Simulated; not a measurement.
**CaBi2O4 — coordination and ⁴³Ca quadrupole coupling**

Cell: a computed structure from the Materials Project (it need not be an observed phase), taken as it stands.

Space group R3m:H (No. 160); a = 7.0469, c = 17.2922 Å, γ = 120.00°.

| site | Wyckoff | site symmetry | x | y | z |
| --- | --- | --- | --- | --- | --- |
| Ca1 | 3a | 3m | 0.0000 | 0.0000 | 0.0021 |
| Ca2 | 3a | 3m | 0.0000 | 0.0000 | 0.6253 |
| Bi3 | 3a | 3m | 0.0000 | 0.0000 | 0.2477 |
| Bi4 | 9b | .m | 0.1692 | 0.8308 | 0.4567 |
| O7 | 9b | .m | 0.3138 | 0.1569 | 0.5403 |
| O10 | 3a | 3m | 0.0000 | 0.0000 | 0.3789 |
| O11 | 3a | 3m | 0.0000 | 0.0000 | 0.8663 |
| O12 | 9b | .m | 0.1529 | 0.8471 | 0.7129 |

One atom of each set is listed; the run and its k-mesh use a cell of 14 atoms with edges of 7.06, 7.06, 7.06 Å.

Computed with an electronic-structure code: DFT, PBE, plane waves and PAW, scalar-relativistic, 420 eV cutoff, Γ-centred 4×4×4 k-points, Fermi–Dirac smearing 0.02 eV.

Q(⁴³Ca) = -40.80 mb.

Question: Rank these Ca sites by |C_Q|, smallest first.
A. Ca2: 6 O at 2.40–2.41 Å
B. Ca1: 4 O at 2.33–2.35 Å

Answer: B (0.193 MHz, η = 0.00), A (1.05 MHz, η = 0.00).

An axis of threefold or higher order runs through Ca1 and Ca2, so V_zz lies along it and η is zero. Like point charges on the first shell alone (each adding as 1/d³) would give the same order.

Run time: the run behind this (14 atoms in its input) took 32 s of wall time on one thread of Intel Xeon Platinum 8375C (Ice Lake). Launch command: `dft run input.yaml --threads 1 --pin off --max-ram 2560MiB --backend cpu --events-out ev --progress --plain --runs-dir out`. The host was shared, and the program was a development build.
